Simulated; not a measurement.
# MgSi (C2/m): equation of state

How stiff is MgSi in PBEsol, and what volume does it want? The cell is scaled to several volumes.

All numbers are computed with an electronic-structure code; they aren't measurements. Logs are shortened: lines on timing, memory, paths and dates and some standing lists are left out, and cuts for length are marked.

## (1) Starting point

It takes space group C2/m (No. 12, monoclinic). The conventional cell has a = 10.661 Å, b = 2.966 Å, c = 4.776 Å, α = 90.00°, β = 110.25°, γ = 90.00°. Si (site symmetry m) has 2 Si at 2.58 Å and 5 Mg at 2.82 to 2.92 Å as nearest neighbours. Mg (site symmetry m) is surrounded by 7 Si at 2.82 to 2.99 Å and 3 Mg at 2.97 to 3.07 Å.

The cell comes from a database or a generator and needn't be the stable form of this composition.

## (2) Equation of state, PBEsol

Potentials or basis: all-electron LAPW, scalar-relativistic.

This step only gathers the single runs of the series.

What came out:

| Item | Value |
| --- | --- |
| Equilibrium volume | 17.45 Å³/atom |
| Bulk modulus at fixed shape and positions | 68 GPa |
| Pressure derivative of the bulk modulus | 4.2 |

Energy against volume, from the lowest point:
```
volume (Å³/atom)  energy (meV/atom)
          16.645               8.32
          16.999               2.42
          17.353               0.00
          17.707               0.71
          18.062               4.21
          18.416              10.27
          18.770              18.60
```

Caveat: the cell was scaled at fixed shape and fractional positions, which overstates the stiffness of a crystal with free parameters, most of all of layers and chains.

Time and hardware: the PBEsol equation of state behind this (4 atoms in its input) took 1.8 min on 2 threads of Arm Neoverse V2. The host was shared, and the program was a development build.
